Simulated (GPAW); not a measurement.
# K2Se (Fm-3m) in GPAW: single point with LDA

Aim: the single point of K2Se with LDA.

Program: GPAW 26.7.0. These are calculated values, not measurements. Logs are shortened: lines on timing, memory, paths and dates and some standing lists are left out, and cuts for length are marked. The log counts tension as positive stress, the text compression.

## (1) The structure

It takes space group Fm-3m (No. 225, cubic). Conventional cell: a = 7.676 Å, b = 7.676 Å, c = 7.676 Å, α = 90.00°, β = 90.00°, γ = 90.00°. Se (site symmetry m-3m) is surrounded by 8 K at 3.32 Å. K (site symmetry -43m) is surrounded by 4 Se at 3.32 Å.

## (2) Single point, LDA

Contents of run.py:

```python
from ase import Atoms
from ase.dft.bandgap import bandgap
from ase.io import write
from ase.units import GPa
from gpaw import GPAW, PW

atoms = Atoms(['Se', 'K', 'K'],
              cell=[[0.0, 3.838, 3.838],
                    [3.838, 0.0, 3.838],
                    [3.838, 3.838, 0.0]],
              scaled_positions=[[0.0, 0.0, 0.0],
                                [0.75, 0.75, 0.75],
                                [0.25, 0.25, 0.25]],
              pbc=True)

calc = GPAW(mode=PW(450),
            xc='LDA',
            kpts={'size': (5, 5, 5), 'gamma': True},
            occupations={'name': 'fermi-dirac', 'width': 0.05},
            nbands=22,
            maxiter=120,
            txt='gpaw.txt')
atoms.calc = calc
energy = atoms.get_potential_energy()
forces = atoms.get_forces()
stress = atoms.get_stress()
calc.write('gs.gpw')
write('result.traj', atoms)
print(f'Energy: {energy:.6f} eV')
print('Forces (eV/A):')
print(forces.round(4))
print('Stress (GPa):', (stress / GPa).round(3))
print('Fermi level:', round(calc.get_fermi_level(), 4), 'eV')
print(f'Gap: {bandgap(calc)[0]:.4f} eV, direct: {bandgap(calc, direct=True)[0]:.4f} eV')
```

Potentials or basis: the program's PAW data sets (release 1.2.1) made for this functional, pw.

Command:

```
$ OMP_NUM_THREADS=1 python run.py
```

gpaw.txt:

```text
__  _  _
 | _ |_)|_||  |
 |__||  | ||/\| - 26.7.0

Input parameters:
  mode=PW(ecut=450.00000000000006),
  kpts=MonkhorstPack(size=(5, 5, 5), gamma=True),
  maxiter=120,
  nbands=22,
  occupations=Occupations(name='fermi-dirac', width=0.05),
  xc=XC(name='LDA')

Diagonalizing LCAO Hamiltonian
Converting LCAO to pw mode

                         K

             K

       Se

Atoms  # Å, Bohr magnetons
|   | symbol |        x |        y |        z |    initial magnetic moments |
|---|--------|----------|----------|----------|-----------------------------|
| 0 |     Se | 0.000000 | 0.000000 | 0.000000 | ( 0.0000,  0.0000,  0.0000) |
| 1 |      K | 5.757000 | 5.757000 | 5.757000 | ( 0.0000,  0.0000,  0.0000) |
| 2 |      K | 1.919000 | 1.919000 | 1.919000 | ( 0.0000,  0.0000,  0.0000) |

Unit cell  # Å
| periodic |        x |        y |        z |  lengths |    angles |
|----------|----------|----------|----------|----------|-----------|
|      yes | 0.000000 | 3.838000 | 3.838000 | 5.427752 | 60.000000 |
|      yes | 3.838000 | 0.000000 | 3.838000 | 5.427752 | 60.000000 |
|      yes | 3.838000 | 3.838000 | 0.000000 | 5.427752 | 60.000000 |

Number of symmetries: 48
Symmetry operations  # r_c * U_cc + t_c -> r_c
|    | kind |            matrix            |
|----|------|------------------------------|
|  0 |  σ   |  1, 0, 0,  1, 0,-1,  1,-1, 0 |
|  1 |  C2  |  1, 0, 0,  1,-1, 0,  1, 0,-1 |
|  2 |  E   |  1, 0, 0,  0, 1, 0,  0, 0, 1 |
|  3 |  σ   |  1, 0, 0,  0, 0, 1,  0, 1, 0 |
|  4 |  C4  |  1, 0,-1,  1, 0, 0,  1,-1, 0 |
|  5 |  S6  |  1, 0,-1,  1,-1, 0,  1, 0, 0 |
|  6 |  σ   |  1, 0,-1,  0, 1,-1,  0, 0,-1 |
|  7 |  C3  |  1, 0,-1,  0, 0,-1,  0, 1,-1 |
|  8 |  S6  |  1,-1, 0,  1, 0, 0,  1, 0,-1 |
|  9 |  C4  |  1,-1, 0,  1, 0,-1,  1, 0, 0 |
| 10 |  C3  |  1,-1, 0,  0,-1, 1,  0,-1, 0 |
| 11 |  σ   |  1,-1, 0,  0,-1, 0,  0,-1, 1 |
| 12 |  σ   |  0, 1, 0,  1, 0, 0,  0, 0, 1 |
| 13 |  C4  |  0, 1, 0,  0, 1,-1, -1, 1, 0 |
| 14 |  C3  |  0, 1, 0,  0, 0, 1,  1, 0, 0 |
| 15 |  S6  |  0, 1, 0, -1, 1, 0,  0, 1,-1 |
| 16 |  C2  |  0, 1,-1,  1, 0,-1,  0, 0,-1 |
| 17 |  σ   |  0, 1,-1,  0, 1, 0, -1, 1, 0 |
| 18 |  S4  |  0, 1,-1,  0, 0,-1,  1, 0,-1 |
| 19 |  C4  |  0, 1,-1, -1, 1, 0,  0, 1, 0 |
| 20 |  C3  |  0, 0, 1,  1, 0, 0,  0, 1, 0 |
| 21 |  σ   |  0, 0, 1,  0, 1, 0,  1, 0, 0 |
| 22 |  S6  |  0, 0, 1,  0,-1, 1, -1, 0, 1 |
| 23 |  C4  |  0, 0, 1, -1, 0, 1,  0,-1, 1 |
| 24 |  S4  |  0, 0,-1,  1, 0,-1,  0, 1,-1 |
| 25 |  C3  |  0, 0,-1,  0, 1,-1,  1, 0,-1 |
| 26 |  C2  |  0, 0,-1,  0,-1, 0, -1, 0, 0 |
| 27 |  S6  |  0, 0,-1, -1, 0, 0,  0,-1, 0 |
| 28 |  S4  |  0,-1, 1,  1,-1, 0,  0,-1, 0 |
| 29 |  C4  |  0,-1, 1,  0, 0, 1, -1, 0, 1 |
| 30 |  C2  |  0,-1, 1,  0,-1, 0,  1,-1, 0 |
| 31 |  σ   |  0,-1, 1, -1, 0, 1,  0, 0, 1 |
| 32 |  C3  |  0,-1, 0,  1,-1, 0,  0,-1, 1 |
| 33 |  S6  |  0,-1, 0,  0, 0,-1, -1, 0, 0 |
| 34 |  S4  |  0,-1, 0,  0,-1, 1,  1,-1, 0 |
| 35 |  C2  |  0,-1, 0, -1, 0, 0,  0, 0,-1 |
| 36 |  C2  | -1, 1, 0,  0, 1, 0,  0, 1,-1 |
| 37 |  S6  | -1, 1, 0,  0, 1,-1,  0, 1, 0 |
| 38 |  S4  | -1, 1, 0, -1, 0, 1, -1, 0, 0 |
| 39 |  C3  | -1, 1, 0, -1, 0, 0, -1, 0, 1 |
| 40 |  S6  | -1, 0, 1,  0, 0, 1,  0,-1, 1 |
| 41 |  C2  | -1, 0, 1,  0,-1, 1,  0, 0, 1 |
| 42 |  C3  | -1, 0, 1, -1, 1, 0, -1, 0, 0 |
| 43 |  S4  | -1, 0, 1, -1, 0, 0, -1, 1, 0 |
| 44 |  C2  | -1, 0, 0,  0, 0,-1,  0,-1, 0 |
| 45 |  i   | -1, 0, 0,  0,-1, 0,  0, 0,-1 |
| 46 |  σ   | -1, 0, 0, -1, 1, 0, -1, 0, 1 |
| 47 |  C2  | -1, 0, 0, -1, 0, 1, -1, 1, 0 |

BZ-sampling:
  Number of BZ points: 125
  Number of IBZ points: 10

  Monkhorst-Pack size: [5, 5, 5]
  Monkhorst-Pack shift: [0, 0, 0]

K-points  # in reciprocal-cell coordinates
|   |                                coordinates |     weight |
|---|--------------------------------------------|------------|
| 0 | (  0.00000000,   0.00000000,   0.00000000) | 0.00800000 |
| 1 | (  0.20000000,   0.20000000,   0.00000000) | 0.04800000 |
| 2 | (  0.20000000,   0.20000000,   0.20000000) | 0.06400000 |
| 3 | (  0.40000000,   0.20000000,  -0.20000000) | 0.19200000 |
| 4 | (  0.40000000,   0.20000000,   0.20000000) | 0.09600000 |
| 5 | (  0.40000000,   0.40000000,  -0.40000000) | 0.19200000 |
| 6 | (  0.40000000,   0.40000000,  -0.20000000) | 0.09600000 |
| 7 | (  0.40000000,   0.40000000,   0.00000000) | 0.04800000 |
| 8 | (  0.40000000,   0.40000000,   0.20000000) | 0.19200000 |
| 9 | (  0.40000000,   0.40000000,   0.40000000) | 0.06400000 |

Plane wave coefficients: 2469
Cutoff: 450.00000000000006 eV

Spin-components: 1 (collinear spins)
Bands:           22
Projectors:      15
Spin-degeneracy: 2
Datatype:        complex128

Parallelization:
  kpt:    1
  domain: 1
  band:   1

Density:
  Valence electrons: 24.0
  Components: 1
  Grid points: [27 27 27]
  Charge: 0.0  # |e|

Potential:
  Grid points: [27 27 27]

species:
  Se:
    name:    Selenium
    Z:       34.0
    valence: 6
    core:    28
    charge:  0.0  # [|e|]
    compensation charges:
      type: gauss
      rc: 0.27  # [Å]
      lmax: 2
    cutoffs:
      filter: 1.77  # [Å]
      core: 2.67  # [Å]
    projectors
    | kind |    occ | energy [eV] | rcut [Å] |
    |------|--------|-------------|----------|
    |   4s |  2.000 |     -17.472 |    0.847 |
    |   4p |  4.000 |      -6.656 |    1.005 |
    |    s |        |       9.739 |    0.847 |
    |    p |        |      20.555 |    1.005 |
    |    d |        |       0.000 |    0.847 |

    Using partial waves for Se as LCAO basis

  K:
    name:    Potassium
    Z:       19.0
    valence: 9
    core:    10
    charge:  0.0  # [|e|]
    compensation charges:
      type: gauss
      rc: 0.35  # [Å]
      lmax: 2
    cutoffs:
      filter: 1.91  # [Å]
      core: 1.27  # [Å]
    projectors
    | kind |    occ | energy [eV] | rcut [Å] |
    |------|--------|-------------|----------|
    |   3s |  2.000 |     -35.177 |    1.122 |
    |   4s |  1.000 |      -2.428 |    1.122 |
    |   3p |  6.000 |     -18.839 |    1.106 |
    |    p |        |       8.373 |    1.106 |
    |    d |        |       0.000 |    0.937 |

    Using partial waves for K as LCAO basis

Reference energy: -98698.513611  # eV

eigensolver:
  PPCG
  Converge bands: occupied
  niter=2

density mixing:
  MSR1-Mixer
  Pratt-step length: 0.05
  Maximum mixing coefficient: 0.75
  Old densities: 10
  SVD Regularization: 0.005
  Good broyden scale: 1.0
  Trust region scale: 1.0
  Backstep threshold: 4.0
  History deletion threshold: 6.0
  Fourier metric: weight=20.0, sigma=0.015

occupation numbers:
  Fermi-Dirac:
    width: 0.0500  # eV

poisson solver:
  ecut: 3600.0000000000005  # eV

xc functional:
  name: None

convergence criteria:
- Maximum [total energy] change in last 3 cyles: 0.0005 eV / valence electron
- Maximum integral of absolute [dens]ity change: 0.0001 electrons / valence electron
- Maximum integral of absolute [eigenst]ate change: 4e-08 eV^2 / valence electron
maximum number of iterations: 120

SCF iterations
|iter     | |      energy | eigst |  dens |
|---------|-|-------------|-------|-------|
|iter:   1| |  -11.180688 | -0.20 |       |
|iter:   2| |  -10.985957 | -2.17 | -1.10 |
|iter:   3| |  -10.254959 | -1.58 | -1.14 |
|iter:   4| |  -10.233620 | -2.84 | -1.59 |
|iter:   5| |  -10.231063 | -3.82 | -1.95 |
|iter:   6| |  -10.231092c| -5.01 | -2.60 |
|iter:   7| |  -10.231098c| -6.08 | -3.37 |
|iter:   8| |  -10.231099c| -7.01 | -3.91 |
|iter:   9| |  -10.231099c| -7.53c| -5.00c|

Converged in 9 steps
Energy contributions relative to reference atoms: (reference = -98698.513611)

Energy contributions:
  Kinetic:           0.018343
  Coulomb:           1.846980
  Zero:             -1.341705
  External:          0.000000
  Xc:              -10.754717
  Entropy:          -0.000000
  Spinorbit:         0.000000
  ----------------------------
  Free energy:     -10.231099
  Extrapolated:    -10.231099

dipole moment: (-28.321648, -28.321648, -28.321648)  # |e|*Ang

Fermi level: 2.013
Eigenvalues  # (at kpt = [0.000, 0.000, 0.000])
| band index |      eig [eV] | occ [0-2] |
|------------|---------------|-----------|
|          0 |       -28.014 |     2.000 |
|        ... |               |           |
|          4 |       -11.823 |     2.000 |
|          5 |       -11.636 |     2.000 |
|          6 |       -11.636 |     2.000 |
|          7 |       -11.636 |     2.000 |
|          8 |        -9.127 |     2.000 |
|          9 |         0.817 |     2.000 |
|         10 |         0.817 |     2.000 |
|         11 |         0.817 |     2.000 |
|         12 |         2.858 |     0.000 |
|         13 |         6.110 |     0.000 |
|         14 |         6.110 |     0.000 |
|         15 |         8.099 |     0.000 |
|         16 |         8.099 |     0.000 |
|         17 |         8.099 |     0.000 |
|         18 |         8.504 |     0.000 |
|         19 |         8.504 |     0.000 |
|        ... |               |           |
|         21 |        10.420 |     0.000 |

Gap: 1.905 eV
Transition (v -> c):
  (s=0, k=6, n=11, [0.40, 0.40, -0.20]) -> (s=0, k=0, n=12, [0.00, 0.00, 0.00])
Direct/indirect transitions are different
Direct gap: 2.040 eV
Transition at: (s=0, k=0, n=11, [0.00, 0.00, 0.00])

Forces  # eV/Ang
|        x |        y |        z |
|----------|----------|----------|
|  0.00000 | -0.00000 |  0.00000 |  # Se   0
| -0.00000 |  0.00000 |  0.00000 |  # K    1
| -0.00000 |  0.00000 | -0.00000 |  # K    2

Stress tensor  # eV/Ang^3
|        x |        y |        z |
|----------|----------|----------|
| 0.011732 | 0.000000 | 0.000000 |
| 0.000000 | 0.011732 | 0.000000 |
| 0.000000 | 0.000000 | 0.011732 |

# Writing to gs.gpw (mode='')
```

Run time: 8.8 s. Hardware: 1 thread of Intel Xeon Platinum 8488C (Sapphire Rapids), shared host; peak memory 0.16 GiB.

Results:

```yaml
Free_energy: -10.2311 eV
Pressure: -1.9 GPa
Band_gap_on_the_k_mesh: 1.90 eV, indirect (least direct gap 2.04 eV)
```

Levels at points of the mesh, in eV from the valence-band top:
```
           k point  band 9  band 10  band 11  band 12  band 13  band 14  band 15  band 16
(0.00, 0.00, 0.00)  -10.08    -0.14    -0.14    -0.14     1.90     5.16     5.16     7.15
```

Caveat: the cutoff is short for stress and forces, so pressures can be off by a GPa or more; an odd mesh through Γ misses points on the zone boundary, where band edges often lie. LDA gaps usually lie below the measured ones, often by a third to a half.
